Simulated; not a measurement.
Structures of MoPt: which is lowest?

Plane-wave DFT with scalar-relativistic PAW potentials, cutoff 420 eV, Γ-centred meshes chosen by cell and gap, Gaussian smearing with energies taken to zero width. Every cell was relaxed (cell and atoms) in a run of its own, within the symmetry of its start. Functional: PBEsol.

Relaxed structures (starts from databases or built by putting these elements on another compound's sites):
A. P-6m2, 2 atoms in the computed cell, a = 2.777 Å, c = 4.487 Å; sites (symmetry × multiplicity) Mo -6m2 × 1, Pt -6m2 × 1; start: database
B. P4/mmm, 2 atoms in the computed cell, a = 2.699 Å, c = 4.092 Å; sites (symmetry × multiplicity) Mo 4/mmm × 1, Pt 4/mmm × 1; start: built

Question: Rank them by energy. Could pressure change the order?

Answer:
```csv
structure,group,E − E(lowest) (meV/atom),V (Å³/atom),gap on mesh (eV)
B,P4/mmm,0.0,14.90,0.00
A,P-6m2,103,14.98,0.00
```

B is lowest, 103 meV/atom under A. The lowest is also the densest of these, so pressure wouldn't bring one of the others in at first order. Other structures may lie lower than all of these, and vibrations aren't counted.

Spin-orbit coupling is left out, which matters for the bands of heavy elements.

Cost: of two timed runs behind this (PBEsol cell relaxation; inputs of 2 atoms), the shorter needed 49 s of wall time and the longer 99 s, on one thread (processor not recorded). The program was a development build.
